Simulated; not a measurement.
KI in the CsCl structure, relaxed with r2SCAN, was run under altered settings. All numbers are computed, without spin polarisation but where a row says otherwise.

```yaml
crystal:
  lattice:
    - [4.29094, 0.00000, 0.00000]
    - [0.00000, 4.29094, 0.00000]
    - [0.00000, 0.00000, 4.29094]
  atoms:
    - { symbol: K, position: [0.00000, 0.00000, 0.00000] }
    - { symbol: I, position: [0.50000, 0.50000, 0.50000] }
```

The base run's other keys:
```yaml
kpoints:
  mp_grid: { grid: [4, 4, 4] }
hamiltonian:
  xc: hse06
scf:
  occupations: { method: fixed }
  n_extra_bands: 4
```

It takes 10 iterations with 1551 plane waves at 420 eV and 10 k points, and leaves a mean stress of +0.30 GPa. The gap over this mesh is 4.310 eV.

Outcomes, with energy and stress as changes against the base:
```
                                     setting    outcome  ΔF (meV/atom)  Δ mean stress (GPa)  gap on the mesh (eV)  iterations
                   scf.exx.q_mesh: [5, 5, 5]    refused              –                    –                     –           –
PBE hybrid, exx coeff -0.2, omega 0.2078 1/Å    refused              –                    –                     –           –
                        hamiltonian.xc: hiss    refused              –                    –                     –           –
    PBE hybrid, exx coeff 0.4, omega 0.5 1/Å  converged              –                  0.0                 4.102          12
               hamiltonian.dispersion: rvv10    refused              –                    –                     –           –
                            basis.ecutwfc: 0    refused              –                    –                     –           –
```
A dash marks a value that wasn't obtained or can't be compared. Stress is positive in compression.

- scf.exx.q_mesh: [5, 5, 5]. The program doesn't start. Error: invalid value for `scf.exx.q_mesh`: must divide elementwise kpoints.mp_grid.grid
- PBE hybrid, exx coeff -0.2, omega 0.2078 1/Å. It is rejected at once. Error: invalid value for `hamiltonian.xc.exx.coeff`: must be finite and in (0, 1]; got -0.2
- hamiltonian.xc: hiss. It is rejected at once. Error: inconsistent input (scf.exx.singularity, hamiltonian.xc): left to auto with a screened hybrid — auto would keep the own limit of the kernel of several ranges that all end (none), and with it the interaction's periodic images, which move energies and levels by what the mesh and the cell leave; type `singularity […]
- PBE hybrid, exx coeff 0.4, omega 0.5 1/Å. That is 40 % exact exchange, screened with ω = 0.5 1/Å, against HSE06's 25 % screened at 0.208 1/Å. The mean stress moves by 0.0 GPa and the gap on the mesh by -0.208 eV (to 4.102). Totals of different functionals aren't comparable.
- hamiltonian.dispersion: rvv10. The input is refused before any iteration. Error: inconsistent input (hamiltonian.dispersion, hamiltonian.xc): `dispersion: rvv10` has no transferable b for PBE exchange — Sabatini et al. (2013) fitted b=6.3 to rPW86, and the PBE refits of Peng & Perdew (2017) are task-dependent (b=6.6 S22 / b=10.0 layered). Use `xc: {exchange: rpw86, correlation […]
- basis.ecutwfc: 0. The input is refused before any iteration. Error: invalid value for `basis.ecutwfc`: must be finite and > 0; got 0 eV

Spin-orbit coupling is left out, which matters wherever the heavy atoms make up the band edges.

The stress of a hybrid is loosely converged in these runs.

The meshes of the hybrids are coarse, so their gaps aren't converged to the digits shown.
